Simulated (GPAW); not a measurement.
# TiCo3 (Pm-3m) in GPAW: reference runs

How does TiCo3 come out in PBE? The cell is run as given.

Everything below comes from runs of GPAW 26.7.0. Logs are shortened: lines on timing, memory, paths and dates and some standing lists are left out, and cuts for length are marked. The log counts tension as positive stress, the text compression.

## (1) Starting point

The structure is cubic, space group Pm-3m (No. 221). Conventional cell: a = 3.571 Å, b = 3.571 Å, c = 3.571 Å, α = 90.00°, β = 90.00°, γ = 90.00°. Co (site symmetry 4/mmm) has 8 Co at 2.53 Å and 4 Ti at 2.53 Å as nearest neighbours. Ti (site symmetry m-3m) is surrounded by 12 Co at 2.53 Å.

## (2) Single point, PBE, collinear spin, ferromagnetic start

run.py reads:

```python
from ase import Atoms
from ase.dft.bandgap import bandgap
from ase.io import write
from ase.units import Bohr, GPa
from gpaw import GPAW, PW
from gpaw.elf import elf_from_dft_calculation

atoms = Atoms(['Co', 'Co', 'Co', 'Ti'],
              cell=[[3.571, 0.0, 0.0],
                    [0.0, 3.571, 0.0],
                    [0.0, 0.0, 3.571]],
              scaled_positions=[[0.5, 0.5, 0.0],
                                [0.5, 0.0, 0.5],
                                [0.0, 0.5, 0.5],
                                [0.0, 0.0, 0.0]],
              pbc=True)
atoms.set_initial_magnetic_moments([2.0, 2.0, 2.0, 1.0])

calc = GPAW(mode=PW(600),
            xc='PBE',
            kpts={'size': (8, 8, 8), 'gamma': True},
            occupations={'name': 'fermi-dirac', 'width': 0.05},
            nbands=39,
            convergence={'density': 1e-05, 'energy': 1e-05},
            maxiter=150,
            txt='gpaw.txt')
atoms.calc = calc
energy = atoms.get_potential_energy()
forces = atoms.get_forces()
stress = atoms.get_stress()
calc.write('gs.gpw')
write('result.traj', atoms)
print(f'Energy: {energy:.6f} eV')
print('Forces (eV/A):')
print(forces.round(4))
print('Stress (GPa):', (stress / GPa).round(3))
print('Moments:', calc.get_magnetic_moments().round(3))
print('Fermi level:', round(calc.get_fermi_level(), 4), 'eV')
print(f'Gap: {bandgap(calc)[0]:.4f} eV, direct: {bandgap(calc, direct=True)[0]:.4f} eV')

# fields on the real-space grid
write('density.cube', atoms, data=calc.get_pseudo_density() * Bohr**3)
write('potential.cube', atoms, data=calc.get_electrostatic_potential())
write('spin.cube', atoms, data=(calc.get_pseudo_density(spin=0) - calc.get_pseudo_density(spin=1)) * Bohr**3)
write('elf.cube', atoms, data=elf_from_dft_calculation(calc).data)
```

Potentials or basis: GPAW PAW data sets (gpaw-data 1.2.1), pw.

The run is started by

```sh
OMP_NUM_THREADS=1 python run.py
```

gpaw.txt:

```text
__  _  _
 | _ |_)|_||  |
 |__||  | ||/\| - 26.7.0

Input parameters:
  mode=PW(ecut=600.0),
  convergence={'density': 1e-05, 'energy': 1e-05},
  kpts=MonkhorstPack(size=(8, 8, 8), gamma=True),
  maxiter=150,
  nbands=39,
  occupations=Occupations(name='fermi-dirac', width=0.05),
  xc=XC(name='PBE')

Diagonalizing LCAO Hamiltonian
Converting LCAO to pw mode
   .--------.
  /|        |
 * |        |
 |Co        |
 | .-Co-----.
 |/   Co   /
 Ti-------*

Atoms  # Å, Bohr magnetons
|   | symbol |        x |        y |        z |    initial magnetic moments |
|---|--------|----------|----------|----------|-----------------------------|
| 0 |     Co | 1.785500 | 1.785500 | 0.000000 | ( 0.0000,  0.0000,  2.0000) |
| 1 |     Co | 1.785500 | 0.000000 | 1.785500 | ( 0.0000,  0.0000,  2.0000) |
| 2 |     Co | 0.000000 | 1.785500 | 1.785500 | ( 0.0000,  0.0000,  2.0000) |
| 3 |     Ti | 0.000000 | 0.000000 | 0.000000 | ( 0.0000,  0.0000,  1.0000) |

Unit cell  # Å
| periodic |        x |        y |        z |  lengths |    angles |
|----------|----------|----------|----------|----------|-----------|
|      yes | 3.571000 | 0.000000 | 0.000000 | 3.571000 | 90.000000 |
|      yes | 0.000000 | 3.571000 | 0.000000 | 3.571000 | 90.000000 |
|      yes | 0.000000 | 0.000000 | 3.571000 | 3.571000 | 90.000000 |

Number of symmetries: 48
Symmetry operations  # r_c * U_cc + t_c -> r_c
|    | kind |            matrix            |
|----|------|------------------------------|
|  0 |  E   |  1, 0, 0,  0, 1, 0,  0, 0, 1 |
|  1 |  σ   |  1, 0, 0,  0, 1, 0,  0, 0,-1 |
|  2 |  σ   |  1, 0, 0,  0, 0, 1,  0, 1, 0 |
|  3 |  C4  |  1, 0, 0,  0, 0, 1,  0,-1, 0 |
|  4 |  C4  |  1, 0, 0,  0, 0,-1,  0, 1, 0 |
|  5 |  σ   |  1, 0, 0,  0, 0,-1,  0,-1, 0 |
|  6 |  σ   |  1, 0, 0,  0,-1, 0,  0, 0, 1 |
|  7 |  C2  |  1, 0, 0,  0,-1, 0,  0, 0,-1 |
|  8 |  σ   |  0, 1, 0,  1, 0, 0,  0, 0, 1 |
|  9 |  C2  |  0, 1, 0,  1, 0, 0,  0, 0,-1 |
| 10 |  C3  |  0, 1, 0,  0, 0, 1,  1, 0, 0 |
| 11 |  S6  |  0, 1, 0,  0, 0, 1, -1, 0, 0 |
| 12 |  S6  |  0, 1, 0,  0, 0,-1,  1, 0, 0 |
| 13 |  C3  |  0, 1, 0,  0, 0,-1, -1, 0, 0 |
| 14 |  C4  |  0, 1, 0, -1, 0, 0,  0, 0, 1 |
| 15 |  S4  |  0, 1, 0, -1, 0, 0,  0, 0,-1 |
| 16 |  C3  |  0, 0, 1,  1, 0, 0,  0, 1, 0 |
| 17 |  S6  |  0, 0, 1,  1, 0, 0,  0,-1, 0 |
| 18 |  σ   |  0, 0, 1,  0, 1, 0,  1, 0, 0 |
| 19 |  C4  |  0, 0, 1,  0, 1, 0, -1, 0, 0 |
| 20 |  C2  |  0, 0, 1,  0,-1, 0,  1, 0, 0 |
| 21 |  S4  |  0, 0, 1,  0,-1, 0, -1, 0, 0 |
| 22 |  S6  |  0, 0, 1, -1, 0, 0,  0, 1, 0 |
| 23 |  C3  |  0, 0, 1, -1, 0, 0,  0,-1, 0 |
| 24 |  S6  |  0, 0,-1,  1, 0, 0,  0, 1, 0 |
| 25 |  C3  |  0, 0,-1,  1, 0, 0,  0,-1, 0 |
| 26 |  C4  |  0, 0,-1,  0, 1, 0,  1, 0, 0 |
| 27 |  σ   |  0, 0,-1,  0, 1, 0, -1, 0, 0 |
| 28 |  S4  |  0, 0,-1,  0,-1, 0,  1, 0, 0 |
| 29 |  C2  |  0, 0,-1,  0,-1, 0, -1, 0, 0 |
| 30 |  C3  |  0, 0,-1, -1, 0, 0,  0, 1, 0 |
[... 122 lines left out ...]
density mixing:
  MSR1-Mixer
  Pratt-step length: 0.05
  Maximum mixing coefficient: 0.75
  Old densities: 10
  SVD Regularization: 0.005
  Good broyden scale: 1.0
  Trust region scale: 1.0
  Backstep threshold: 4.0
  History deletion threshold: 6.0
  Fourier metric: weight=20.0, sigma=0.015

occupation numbers:
  Fermi-Dirac:
    width: 0.0500  # eV

poisson solver:
  ecut: 4800.0  # eV

xc functional:
  name: PBE with 2 nearest neighbor stencil

convergence criteria:
- Maximum integral of absolute [dens]ity change: 1e-05 electrons / valence electron
- Maximum [total energy] change in last 3 cyles: 1e-05 eV / valence electron
- Maximum integral of absolute [eigenst]ate change: 4e-08 eV^2 / valence electron
maximum number of iterations: 150

SCF iterations
|iter     | |      energy | eigst |  dens |  magmom |
|---------|-|-------------|-------|-------|---------|
|iter:   1| |  -32.254237 | +0.37 |       |  +7.0143|
|iter:   2| |  -32.165407 | -1.80 | -0.81 |  +6.8087|
|iter:   3| |  -32.502848 | -1.54 | -0.85 |  +5.2694|
|iter:   4| |  -32.436897 | -2.57 | -0.94 |  +4.0233|
|iter:   5| |  -32.521679 | -2.44 | -1.31 |  +3.1707|
|iter:   6| |  -32.501759 | -3.19 | -1.61 |  +2.6699|
|iter:   7| |  -32.501642 | -4.34 | -2.36 |  +2.5633|
|iter:   8| |  -32.501674c| -5.09 | -2.81 |  +2.5488|
|iter:   9| |  -32.501667c| -5.83 | -3.13 |  +2.5573|
|iter:  10| |  -32.501629c| -6.58 | -3.50 |  +2.5572|
|iter:  11| |  -32.501565c| -6.47 | -3.82 |  +2.5522|
|iter:  12| |  -32.501568c| -7.56c| -4.08 |  +2.5517|
|iter:  13| |  -32.501572c| -7.57c| -4.67 |  +2.5519|
|iter:  14| |  -32.501573c| -8.27c| -5.47c|  +2.5520|

Converged in 14 steps
Energy contributions relative to reference atoms: (reference = -136932.143999)

Energy contributions:
  Kinetic:          38.400488
  Coulomb:         -32.687602
  Zero:             -0.073775
  External:          0.000000
  Xc:              -38.120456
  Entropy:          -0.040456
  Spinorbit:         0.000000
  ----------------------------
  Free energy:     -32.521801
  Extrapolated:    -32.501573

dipole moment: (-21.037409, -21.037409, -21.037409)  # |e|*Ang

Total magnetic moment: (0.000000, 0.000000, 2.551990)

Local magnetic moments
|        x |        y |         z |
|----------|----------|-----------|
| 0.000000 | 0.000000 |  1.038424 |  # Co   0
| 0.000000 | 0.000000 |  1.038424 |  # Co   1
| 0.000000 | 0.000000 |  1.038424 |  # Co   2
| 0.000000 | 0.000000 | -0.316710 |  # Ti   3

Fermi level: 10.839
Eigenvalues  # (at kpt = [0.000, 0.000, 0.000])
| band index |      eig [eV] | occ [0-1] |      eig [eV] | occ [0-1] |
|------------|---------------|-----------|---------------|-----------|
|          0 |       -45.448 |     1.000 |       -45.784 |     1.000 |
|        ... |               |           |               |           |
|          8 |         6.968 |     1.000 |         7.553 |     1.000 |
|          9 |         6.968 |     1.000 |         7.553 |     1.000 |
|         10 |         6.968 |     1.000 |         7.553 |     1.000 |
|         11 |         9.125 |     1.000 |         9.875 |     1.000 |
|         12 |         9.125 |     1.000 |         9.875 |     1.000 |
|         13 |         9.125 |     1.000 |         9.875 |     1.000 |
|         14 |        10.003 |     1.000 |        11.261 |     0.000 |
|         15 |        10.003 |     1.000 |        11.261 |     0.000 |
|         16 |        10.531 |     0.998 |        11.883 |     0.000 |
|         17 |        10.872 |     0.339 |        12.028 |     0.000 |
|         18 |        10.872 |     0.339 |        12.028 |     0.000 |
|         19 |        10.872 |     0.339 |        12.028 |     0.000 |
|         20 |        13.108 |     0.000 |        13.528 |     0.000 |
|         21 |        13.108 |     0.000 |        13.528 |     0.000 |
|         22 |        13.982 |     0.000 |        13.930 |     0.000 |
|        ... |               |           |               |           |
|         38 |        37.662 |     0.000 |        37.554 |     0.000 |

No gap
No difference between direct/indirect transitions

Forces  # eV/Ang
|        x |        y |       z |
|----------|----------|---------|
| -0.00000 |  0.00000 | 0.00000 |  # Co   0
|  0.00000 |  0.00000 | 0.00000 |  # Co   1
| -0.00000 | -0.00000 | 0.00000 |  # Co   2
| -0.00000 | -0.00000 | 0.00000 |  # Ti   3

Stress tensor  # eV/Ang^3
|         x |         y |         z |
|-----------|-----------|-----------|
| -0.034379 |  0.000000 |  0.000000 |
|  0.000000 | -0.034379 |  0.000000 |
|  0.000000 |  0.000000 | -0.034379 |

# Writing to gs.gpw (mode='')
```

Run time: 1.8 min. Hardware: 1 thread of Arm Neoverse V2, shared host; peak memory 0.23 GiB.

What came out:

| Item | Value |
| --- | --- |
| Free energy | -32.5218 eV |
| Pressure | 5.5 GPa |
| Band gap on the k mesh | none (metal or under the smearing width) |
| Net moment | 2.55 μB per cell |
| Site moments | Co +1.04; Ti -0.32 μB |
